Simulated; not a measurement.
Structure search for ErB2C2

Theory: DFT PBE, scalar-relativistic, plane waves, PAW, and for the lanthanide a 4f-in-core norm-conserving potential. All cells share a 770 eV cutoff and Γ-centred k meshes spaced at most about 0.3 Å⁻¹ (about 0.25 or finer for metals, 2π included). No spin polarisation.

Formation energies are uncorrected and refer to the elements' standard structures at the same level.

These are static total energies at zero pressure. Only the structures computed here compete, so a lower one can exist. In P-3m1 at 8.6 Å³/atom, P-3m1 at 10.7 Å³/atom an odd number of valence electrons (the lanthanide is held trivalent, its 4f shell in the core) allows no gap without spin; another valence of the lanthanide, a larger cell or a magnetic state could open one. The reference form of C is held partly by dispersion forces, which this level lacks.

Invented guesses and database cells were relaxed alike, and ends that match in structure were merged. ΔE counts from the first row. Coordination counts C atoms around B and Er (those within 1.25 times the shortest such distance or 1.15 times the sum of covalent radii, 1.27 where that leaves under three; a plus sign parts nearer from farther groups). The ends were matched against large subsets of the Crystallography Open Database and the Materials Project, so a missing match doesn't prove that a structure is unreported.

| # | reached from | type and space group | atoms | Å³/atom | coordination | ΔE (meV/atom) | gap on mesh (eV) | in databases |
| --- | --- | --- | --- | --- | --- | --- | --- | --- |
| 1 | a cell as deposited in COD | P4/mbm (No. 127) | 10 | 10.0 | Er 8, B 3 | 0 | 0.00 | COD |
| 2 | CaZn2As2 type (P-3m1) | P-3m1 (No. 164) | 5 | 8.6 | Er 6, B 4 | 442 | 0.00 | no match |
| 3 | Ti2CCl2 type (P-3m1) | P-3m1 (No. 164) | 5 | 10.7 | Er 6, B 3 | 482 | 0.00 | no match |
| 4 | SmB2Os2 type (Fddd) | Fddd (No. 70) | 10 | 8.7 | Er 6, B 4 | 564 | 0.00 | no match |
| 5 | random cell | Pmma (No. 51) | 10 | 11.8 | Er 4+4, B 2 | 581 | 0.00 | no match |

The lowest: Space group P4/mbm (No. 127), tetragonal, a = 5.334 Å, c = 3.506 Å. Er is surrounded by 8 C at 2.66 Å and 8 B at 2.71 Å; B has 3 C at 1.52–1.60 Å, 1 B at 2.06 Å and 4 Er at 2.71 Å; C has 3 B at 1.52–1.60 Å, 1 C at 2.45 Å and 4 Er at 2.66 Å. Its energy over the elements is −0.44 eV/atom. It is a structure that the Crystallography Open Database (COD) lists.

```
Er B C
1.0
     5.33368    0.00000    0.00000
     0.00000    5.33368    0.00000
     0.00000    0.00000    3.50634
Er B C
2 4 4
Direct
  0.00000 0.00000 0.00000
  0.50000 0.50000 0.00000
  0.36350 0.86350 0.50000
  0.13650 0.36350 0.50000
  0.63650 0.13650 0.50000
  0.86350 0.63650 0.50000
  0.16212 0.66212 0.50000
  0.33787 0.16212 0.50000
  0.83788 0.33787 0.50000
  0.66212 0.83788 0.50000
```

The second: Space group P-3m1 (No. 164), trigonal, a = 2.952 Å, c = 5.712 Å. Around Er lie 6 C at 2.50 Å and 6 B at 2.72 Å; B is surrounded by 4 C at 1.73–1.77 Å, 3 B at 2.26 Å and 3 Er at 2.72 Å; C has 4 B at 1.73–1.77 Å and 3 Er at 2.50 Å. The shortest distance is 1.52 Å (B–C) in the first and 1.73 Å (B–C) in the second. Cells relaxed within their symmetry can be saddle points.

```
CELL_PARAMETERS angstrom
2.95195 0.00000 0.00000
-1.47597 2.55646 0.00000
0.00000 0.00000 5.71181
ATOMIC_POSITIONS crystal
Er 0.00000 0.00000 0.00000
B 0.33333 0.66667 0.62947
B 0.66667 0.33333 0.37053
C 0.33333 0.66667 0.31980
C 0.66667 0.33333 0.68020
```

Some structure types and database cells were kept out of the candidates from the start, so a known form may be missing.

The lanthanide is trivalent by construction, without f bands, f moments or other valences. The reference runs of the other elements, and any phases without the lanthanide, used 420 eV, which shifts energies against them by under 10 meV/atom. The lanthanide's reference is the lowest of its hcp, dhcp and fcc cells.
